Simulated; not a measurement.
# Al2O3: energy above lowest point against volume scale

Results calculated with an electronic-structure code, not measured. Free energy against uniform scaling of the volume at fixed shape and fractions; periodic cell, basis, potentials, k mesh and filling as listed.

The cell before it is scaled or strained (space group R3m, No. 160):
```
Al2O3
1.0
      1.5008     0.8665     5.7667
     -1.5008     0.8665     5.7667
      0.0000    -1.7330     5.7667
Al O
2 3
Direct
  0.80706 0.80706 0.80706
  0.30674 0.30674 0.30674
  0.97183 0.97183 0.97183
  0.41788 0.41788 0.41788
  0.19350 0.19350 0.19350
```

Settings of every row: functional PBEsol; dispersion none; potentials PAW; wave cutoff 500 eV; density cutoff 2000 eV; k mesh 8x8x8; k shift 0x0x0; occupations fixed; smearing width 0 eV; spin none.

Limits: the cell comes from a prototype or a list of computed structures and needn't be the stable phase.

```
row  volume scale  V (Å³/atom)  energy above lowest point (meV/atom)
  1          0.88        7.919                                 133.8
  2          0.92        8.279                                  59.7
  3          0.96        8.639                                    17
  4             1        8.999                                     0
  5          1.04        9.359                                     ?
  6          1.08        9.719                                  25.6
  7          1.12       10.079                                  61.3
```

Question: what energy above lowest point should row 5 give?

Worked fit of energy above lowest point. Take u = (V_r/V)^(2/3) − 1 with V_r = 8.819 Å³ an atom, which is twice the finite (Eulerian) strain; such expansions in the strain, on which the Birch-Murnaghan equation of state is built, carry the rest volume and the bulk modulus. The shown rows have u = 0.0744, 0.04302, 0.01384, -0.01338, -0.06273, -0.08518. Least squares give energy above lowest point = 5.61 + 617.1 × u + 14892 × u² − 358 × u³ meV/atom; a parabola predicts inner rows, each left out in turn, worse (root mean square 0.061 against 0.032 meV/atom). All shown rows lie on it to the printed digit. Its lowest point lies at u = -0.0207, or V = 9.1 Å³ an atom, and the curvature there gives the bulk modulus at fixed shape and fractions, B = (4/9)(1 + u)² E″(u)/V = 224 GPa. Letting shape and atoms relax would as a rule lower it, by much in layered, chain or molecular crystals. The withheld row has u = -0.03885, so the fit gives 5.61 + 617.1 × (-0.03885) + 14892 × (-0.03885)² − 358 × (-0.03885)³ = 4.1 meV/atom.

The calculation gave 4.1 meV/atom. The fit meets it to the printed digit.

Timing: 7 timed runs behind this (inputs of 5 atoms) needed 3.5 to 6 s of wall time each (median 3.7 s), on one thread of Intel Xeon at 2.3 GHz. The hosts were shared, so the times are rough. The program was a development build.
